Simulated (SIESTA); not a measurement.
HgF2 under changes of volume

One of the cells (14.169 Å³/atom); the others are scaled copies at fixed shape and fractional positions:

```
Hg F
1.0
     0.00000    2.77000    2.77000
     2.77000    0.00000    2.77000
     2.77000    2.77000    0.00000
Hg F
1 2
Direct
  0.00000 0.00000 0.00000
  0.75000 0.75000 0.75000
  0.25000 0.25000 0.25000
```

| Quantity | Value |
| --- | --- |
| Program | SIESTA 5.4.2 |
| Functional | PBEsol |
| Potentials or basis | PseudoDojo 0.4 standard (PBEsol files) |
| Basis | DZP (energy shift 0.003 Ry; two zetas on semicore shells) |
| Grid cutoff | 800 Ry |
| Energy shift | 0.003 Ry |
| k mesh | 8 × 8 × 8 |
| Occupations | fermi-dirac, width 0.05 eV |
| Spin | no spin polarisation |

```tsv
volume (Å³/atom)	energy over the lowest point (meV/atom)	pressure (GPa)
13.319	15.29	7.1
13.603	5.49	4.1
13.886	0.56	1.5
14.169	0.00	-0.8
14.453	3.27	-2.8
14.736	?	?
15.019	19.48	-6.2
```

**Question.** What does the run at 14.736 Å³/atom give?

**Answer.** Energy over the lowest point 9.91 meV/atom; pressure -4.6 GPa.

Worked out: A Birch-Murnaghan fit of order 3 (a polynomial in V^(-2/3)) to the other rows has its minimum at 14.07 Å³/atom with B0 = V·E''(V) = 112 GPa and B' = 5.2. It gives 9.88 meV/atom at 14.736 Å³/atom, against the run's 9.91, and -dE/dV = -4.6 GPa, against -4.6.

Energies are extrapolated to zero smearing.

Caveats: short orbitals over semicore shells can move pressures by several GPa; the basis of atomic orbitals isn't converged, which shifts pressures, moduli and gaps.

Timing: 7 timed runs behind this (PBEsol single point; inputs of 3 atoms) took 18 to 20 s of wall time each (median 19 s), on one thread of Arm Neoverse V2. Launch command of the longest: `siesta < HgF2.fdf > HgF2.out 2>&1`. The hosts were shared with other jobs, which can slow a run.
